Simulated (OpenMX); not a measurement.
# Sn (Fd-3m) in OpenMX: single point with PBE

Aim: the single point of Sn with PBE.

All numbers are computed with OpenMX 3.8.5; they aren't measurements. Logs are shortened: lines on timing, memory, paths and dates and some standing lists are left out, and cuts for length are marked.

### Step 1. The undisturbed crystal

The structure is cubic, space group Fd-3m (No. 227). The conventional cell has a = 6.467 Å, b = 6.467 Å, c = 6.467 Å, α = 90.00°, β = 90.00°, γ = 90.00°. Sn (site symmetry -43m) is surrounded by 4 Sn at 2.80 Å.

This isn't the form of Sn at room conditions, which is tetragonal (white tin).

### Step 2. Single point, PBE (atom 1 moved by [0.0, -0.0354, -0.0354] A)

Contents of Sn.dat:

```
System.CurrrentDirectory             ./
System.Name                          Sn
DATA.PATH                            ./DFT_DATA13
level.of.stdout                      1
level.of.fileout                     0
Species.Number                       1
<Definition.of.Atomic.Species
  Sn  Sn7.0-s3p2d2           Sn_PBE13
Definition.of.Atomic.Species>

Atoms.Number                         2
Atoms.SpeciesAndCoordinates.Unit     FRAC
<Atoms.SpeciesAndCoordinates
    1  Sn    0.7390653911    0.7500000000    0.7500000000   7.000  7.000
    2  Sn    0.5000000000    0.5000000000    0.5000000000   7.000  7.000
Atoms.SpeciesAndCoordinates>

Atoms.UnitVectors.Unit               Ang
<Atoms.UnitVectors
     0.0000000000    3.2333428000    3.2333428000
     3.2333428000    0.0000000000    3.2333428000
     3.2333428000    3.2333428000    0.0000000000
Atoms.UnitVectors>

scf.XcType                           GGA-PBE
scf.SpinPolarization                 off
scf.ElectronicTemperature            580.226
scf.energycutoff                     700.0
scf.maxIter                          100
scf.EigenvalueSolver                 band
scf.Kgrid                            5 5 5
scf.Mixing.Type                      rmm-diisk
scf.Init.Mixing.Weight               0.05
scf.Min.Mixing.Weight                0.001
scf.Max.Mixing.Weight                0.3
scf.Mixing.History                   25
scf.Mixing.StartPulay                8
scf.criterion                        1.0e-8
MD.Type                              nomd
scf.fixed.grid                       0.000000000000 0.000000000000 0.000000000000
```

Potentials or basis: OpenMX 2013 PBE set, Sn7.0-s3p2d2, grid cutoff 700 Ry.

Command:

```console
openmx Sn.dat -nt 1 > Sn.std
```

Sn.out:

```text
Required cutoff energy (Ryd) for 3D-grids = 700.0000
      Used cutoff energy (Ryd) for 3D-grids = 713.7766, 713.7766, 713.7766
  Num. of grids of a-, b-, and c-axes = 60, 60, 60

  Num.Grid1.    60
  Num.Grid2.    60
  Num.Grid3.    60

  Cell_Volume =    456.227811550162 (Bohr^3)
  GridVol     =      0.002112165794 (Bohr^3)
  Cell vectors (bohr) of the grid cell (gtv)
    gtv_a =  0.000000000000,  0.101835531986,  0.101835531986
    gtv_b =  0.101835531986,  0.000000000000,  0.101835531986
    gtv_c =  0.101835531986,  0.101835531986,  0.000000000000
    |gtv_a| =  0.144017190466
    |gtv_b| =  0.144017190466
    |gtv_c| =  0.144017190466

***********************************************************

***********************************************************
                  SCF history at MD= 1
***********************************************************

   SCF=   1  NormRD=  1.000000000000  Uele= -20.853745065079
   SCF=   2  NormRD=  0.649480367425  Uele= -20.849946726305
   SCF=   3  NormRD=  0.592975215571  Uele= -20.845942554604
   SCF=   4  NormRD=  0.414235147485  Uele= -20.833297681575
   SCF=   5  NormRD=  0.291501716047  Uele= -20.824977930126
   SCF=   6  NormRD=  0.204436627384  Uele= -20.818478226986
   SCF=   7  NormRD=  0.143640442709  Uele= -20.813718535977
   SCF=   8  NormRD=  0.100870831248  Uele= -20.810098542863
   SCF=   9  NormRD=  0.003066374392  Uele= -20.800312605405
   SCF=  10  NormRD=  0.000646166163  Uele= -20.799037395645
   SCF=  11  NormRD=  0.000125149407  Uele= -20.798963538301
   SCF=  12  NormRD=  0.000178967486  Uele= -20.799070545736
   SCF=  13  NormRD=  0.000005425616  Uele= -20.799044075502
   SCF=  14  NormRD=  0.000000595533  Uele= -20.799043374287
   SCF=  15  NormRD=  0.000000118366  Uele= -20.799043606513
   SCF=  16  NormRD=  0.000000031588  Uele= -20.799043611206

***********************************************************
        Total energy (Hartree) at MD = 1
***********************************************************

  Uele.        -20.799043611206

  Ukin.        101.799431630812
  UH0.       -1045.027492795933
  UH1.           0.004087678661
  Una.         -75.408413885220
  Unl.         -23.446805865884
  Uxc0.        -12.661390226001
  Uxc1.        -12.661390226001
  Ucore.       925.328852474511
  Uhub.          0.000000000000
  Ucs.           0.000000000000
  Uzs.           0.000000000000
[... 122 lines left out ...]
  Total spin moment (muB)   0.000000000

                    Up spin      Down spin     Sum           Diff
      1   Sn      7.000001003  7.000001003  14.000002006   0.000000000
      2   Sn      6.999998997  6.999998997  13.999997994   0.000000000

 Sum of MulP: up   =    14.00000 down          =    14.00000
              total=    28.00000 ideal(neutral)=    28.00000

  Decomposed Mulliken populations

    1   Sn          Up spin      Down spin     Sum           Diff
            multiple
  s           0    0.784461037  0.784461037   1.568922074   0.000000000
   sum over m      0.784461037  0.784461037   1.568922074   0.000000000
  s           1    0.035797256  0.035797256   0.071594512   0.000000000
   sum over m      0.035797256  0.035797256   0.071594512   0.000000000
  s           2    0.003566551  0.003566551   0.007133103   0.000000000
   sum over m      0.003566551  0.003566551   0.007133103   0.000000000
   sum over m+mul  0.823824845  0.823824845   1.647649689   0.000000000
  px          0    0.352112589  0.352112589   0.704225178   0.000000000
  py          0    0.352776944  0.352776944   0.705553887   0.000000000
  pz          0    0.352776957  0.352776957   0.705553915   0.000000000
   sum over m      1.057666490  1.057666490   2.115332980   0.000000000
  px          1   -0.008887431 -0.008887431  -0.017774862   0.000000000
  py          1   -0.008829601 -0.008829601  -0.017659202   0.000000000
  pz          1   -0.008829593 -0.008829593  -0.017659187   0.000000000
   sum over m     -0.026546625 -0.026546625  -0.053093250   0.000000000
   sum over m+mul  1.031119865  1.031119865   2.062239730   0.000000000
  d3z^2-r^2   0    1.000839581  1.000839581   2.001679162   0.000000000
  dx^2-y^2    0    1.000841230  1.000841230   2.001682460   0.000000000
  dxy         0    0.999349459  0.999349459   1.998698919   0.000000000
  dxz         0    0.999349460  0.999349460   1.998698919   0.000000000
  dyz         0    0.999351953  0.999351953   1.998703906   0.000000000
   sum over m      4.999731683  4.999731683   9.999463366   0.000000000
  d3z^2-r^2   1    0.024716392  0.024716392   0.049432783   0.000000000
  dx^2-y^2    1    0.024712495  0.024712495   0.049424989   0.000000000
  dxy         1    0.031986611  0.031986611   0.063973222   0.000000000
  dxz         1    0.031986545  0.031986545   0.063973091   0.000000000
  dyz         1    0.031922567  0.031922567   0.063845135   0.000000000
   sum over m      0.145324610  0.145324610   0.290649220   0.000000000
   sum over m+mul  5.145056293  5.145056293  10.290112586   0.000000000

    2   Sn          Up spin      Down spin     Sum           Diff
            multiple
  s           0    0.784469046  0.784469046   1.568938092   0.000000000
   sum over m      0.784469046  0.784469046   1.568938092   0.000000000
  s           1    0.035797263  0.035797263   0.071594527   0.000000000
   sum over m      0.035797263  0.035797263   0.071594527   0.000000000
  s           2    0.003566833  0.003566833   0.007133667   0.000000000
   sum over m      0.003566833  0.003566833   0.007133667   0.000000000
   sum over m+mul  0.823833142  0.823833142   1.647666285   0.000000000
  px          0    0.352108753  0.352108753   0.704217506   0.000000000
  py          0    0.352773290  0.352773290   0.705546580   0.000000000
  pz          0    0.352773302  0.352773302   0.705546605   0.000000000
   sum over m      1.057655345  1.057655345   2.115310691   0.000000000
  px          1   -0.008887629 -0.008887629  -0.017775259   0.000000000
  py          1   -0.008829785 -0.008829785  -0.017659569   0.000000000
  pz          1   -0.008829777 -0.008829777  -0.017659555   0.000000000
   sum over m     -0.026547191 -0.026547191  -0.053094383   0.000000000
   sum over m+mul  1.031108154  1.031108154   2.062216308   0.000000000
  d3z^2-r^2   0    1.000839540  1.000839540   2.001679081   0.000000000
  dx^2-y^2    0    1.000841178  1.000841178   2.001682356   0.000000000
  dxy         0    0.999349980  0.999349980   1.998699961   0.000000000
  dxz         0    0.999349981  0.999349981   1.998699961   0.000000000
  dyz         0    0.999352460  0.999352460   1.998704920   0.000000000
   sum over m      4.999733140  4.999733140   9.999466279   0.000000000
  d3z^2-r^2   1    0.024716518  0.024716518   0.049433037   0.000000000
  dx^2-y^2    1    0.024712577  0.024712577   0.049425153   0.000000000
  dxy         1    0.031986545  0.031986545   0.063973091   0.000000000
  dxz         1    0.031986479  0.031986479   0.063972958   0.000000000
  dyz         1    0.031922441  0.031922441   0.063844883   0.000000000
   sum over m      0.145324561  0.145324561   0.290649122   0.000000000
   sum over m+mul  5.145057701  5.145057701  10.290115401   0.000000000

***********************************************************
       xyz-coordinates (Ang) and forces (Hartree/Bohr)
***********************************************************

<coordinates.forces
  2
    1    Sn     4.85001   4.81466   4.81466   0.000744269907  0.005470817051  0.005470842249
    2    Sn     3.23334   3.23334   3.23334  -0.000746886351 -0.005492442057 -0.005492470226
coordinates.forces>

***********************************************************
       Fractional coordinates of the final structure
***********************************************************

     1     Sn     0.73906539110000   0.75000000000000   0.75000000000000
     2     Sn     0.50000000000000   0.50000000000000   0.50000000000000
```

Run time: 44 s. Hardware: 1 thread of Arm Neoverse V2, shared host; peak memory 1.2 GiB.

Results:

```
Free energy            : -3866.0169 eV
Largest force          : 0.401 eV/Å
Band gap on the k mesh : none (metal or under the smearing width)
```

Forces on the atoms (eV/Å):
```
Sn   0.038  0.281  0.281
Sn  -0.038 -0.282 -0.282
```

Caveat: the basis of atomic orbitals isn't converged, which shifts pressures, moduli and gaps.
